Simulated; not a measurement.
# How much do the gradients of Na2S depend on the method?

Cell: a Materials Project structure (computed, not necessarily an observed phase), taken as it stands.

```cif
data_Na2S
_symmetry_space_group_name_H-M 'Pnma'
_symmetry_Int_Tables_number 62
_cell_length_a 7.0640
_cell_length_b 4.2927
_cell_length_c 8.3111
_cell_angle_alpha 90.000
_cell_angle_beta 90.000
_cell_angle_gamma 90.000
loop_
_atom_site_label
_atom_site_type_symbol
_atom_site_symmetry_multiplicity
_atom_site_Wyckoff_symbol
_atom_site_fract_x
_atom_site_fract_y
_atom_site_fract_z
Na1 Na 4 c 0.6450 0.2500 0.0729
Na2 Na 4 c 0.9790 0.7500 0.1680
S S 4 c 0.2531 0.2500 0.1123
```

One atom of each set is listed.

First run. Level of theory: DFT, PBE, plane waves and PAW, scalar-relativistic, 420 eV cutoff, Γ-centred 4×7×4 k-points, Fermi–Dirac smearing 0.02 eV.

```json
{"site": "Na1", "V_zz (10²¹ V/m²)": "-0.59", "η": "0.37"}
{"site": "Na2", "V_zz (10²¹ V/m²)": "0.41", "η": "0.02"}
{"site": "S", "V_zz (10²¹ V/m²)": "0.59", "η": "0.87"}
```

Second run. The same atoms and settings, except that the functional is r2SCAN and the cutoff is 500 eV.

Q: What does the second run give?

A: 

```
site   V_zz     η  change of V_zz
 Na1  -0.61  0.42           -0.02
 Na2   0.43  0.02           +0.02
   S   0.62  0.78           +0.03
```

The largest change of V_zz is on S, from 0.59 to 0.62. In per cent, |V_zz| changes by +3 on Na, +7 on S (all sites that start above 0.5).

Timing: of two timed runs behind this (inputs of 12 atoms), the shorter needed 33 s of wall time and the longer 65 s, on one thread of Arm Neoverse V2. Launch command: `dft run input.yaml --threads 1 --pin off --max-ram 2560MiB --backend cpu --events-out ev --progress --plain --runs-dir out`. The hosts were shared with other jobs. The program was a development build.
